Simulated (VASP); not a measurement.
The system is Cu2O (Cuprite).

```
Cu O
1.0
     4.26000    0.00000    0.00000
     0.00000    4.26000    0.00000
     0.00000    0.00000    4.26000
Cu O
4 2
Direct
  0.75000 0.25000 0.75000
  0.75000 0.75000 0.25000
  0.25000 0.75000 0.75000
  0.25000 0.25000 0.25000
  0.50000 0.50000 0.50000
  0.00000 0.00000 0.00000
```

- Program: VASP 6.6.1
- Task: single point
- Functional: PBE
- Potentials or basis: VASP PAW PBE potentials, release 64 (Cu, O)
- Cutoff: 520 eV
- k mesh: 6 × 6 × 6
- Occupations: fermi-dirac, width 0.05 eV
- Spin: no spin polarisation

On this cell: pressure 4.0 GPa; largest force zero by symmetry; band gap on the k mesh 0.54 eV, direct.

The same run follows on a disturbed copy (atoms moved at random, drawn with an rms of 0.05 Å):

```
Cu O
1.0
     4.26000    0.00000    0.00000
     0.00000    4.26000    0.00000
     0.00000    0.00000    4.26000
Cu O
4 2
Cartesian
  3.1914 1.0158 3.1569
  3.1946 3.1773 1.0081
  1.0411 3.2143 3.2195
  1.0875 1.0856 1.0591
  2.1162 2.1641 2.1498
  -0.0054 0.0107 -0.0014
```

Problem. What does the disturbed cell give?

Solution. The energy moves by +5.6 meV/atom; pressure 4.2 GPa; largest force 0.590 eV/Å; band gap on the k mesh 0.54 eV, direct.

Forces in eV/Å, atoms in the order of the input:
```
Cu  -0.281  0.404 -0.180
Cu  -0.327 -0.220  0.440
Cu   0.322 -0.262 -0.286
Cu  -0.163 -0.068 -0.051
O    0.302 -0.146 -0.151
O    0.147  0.293  0.228
```

Stress tensor (GPa, compression positive):
```
 4.20 -0.68 -0.77
-0.68  4.19  0.28
-0.77  0.28  4.18
```

A k mesh can miss the band edges.

Of two timed runs behind this (PBE single point; inputs of 6 atoms), the shorter took 31 s of wall time and the longer 2.7 min, on one MPI rank of Intel Xeon Platinum 8559C (Emerald Rapids). Launch command: `mpirun -np 1 vasp_std > vasp.out`. The hosts were shared with other jobs.
